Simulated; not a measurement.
The system is C.

```
CELL_PARAMETERS angstrom
0.00000 1.78337 1.78337
1.78337 0.00000 1.78337
1.78337 1.78337 0.00000
ATOMIC_POSITIONS crystal
C 0.75000 0.75000 0.75000
C 0.50000 0.50000 0.50000
```

This isn't the form of C at room conditions, which is graphite.

Base run:

* Program: an electronic-structure code
* Functional: PBE
* Potentials or basis: built-in PAW
* Cutoff: 300 eV
* Density cutoff: 1200 eV
* k mesh: 13 × 13 × 13
* Occupations: fermi-dirac, width 0.05 eV
* Spin: no spin polarisation

Its results: band gap on the k mesh 4.12 eV, indirect (least direct gap 5.60 eV); pressure 1.4 GPa.

Q: The run is repeated on the same cell with these changes: functional from PBE to exchange-only PBE; cutoff from 300 eV to 420 eV (not typed: the program's choice for these potentials). What comes out?

A: Band gap on the k mesh 4.49 eV, indirect (least direct gap 5.72 eV); pressure 31.8 GPa.

Caveats: odd divisions of the mesh miss points on the zone boundary, where band edges often lie, so the gap on the mesh can be too wide (some runs); the pressure holds a Pulay correction of +15.2 GPa for the finite cutoff (some runs); the cutoff lies under the one recommended for these potentials (some runs); the pressure on the cell as given is tens of GPa (some runs); the PAW data sets come from PBE, with cores solved anew for the run's functional, which leaves a small shift of forces and pressure (some runs).

Time and hardware: of two timed runs behind this (inputs of 2 atoms), the shorter took 0.45 s of wall time and the longer 1.4 s, on 2 threads of Intel Xeon Platinum 8259CL (Skylake/Cascade Lake). Of these: PBE single point, 0.45 s. Launch command: `dft run input.yaml --threads 2 --pin off --max-ram 5120MiB --backend cpu --events-out ev --progress --plain --runs-dir out`. The hosts were shared, and the program was a development build.
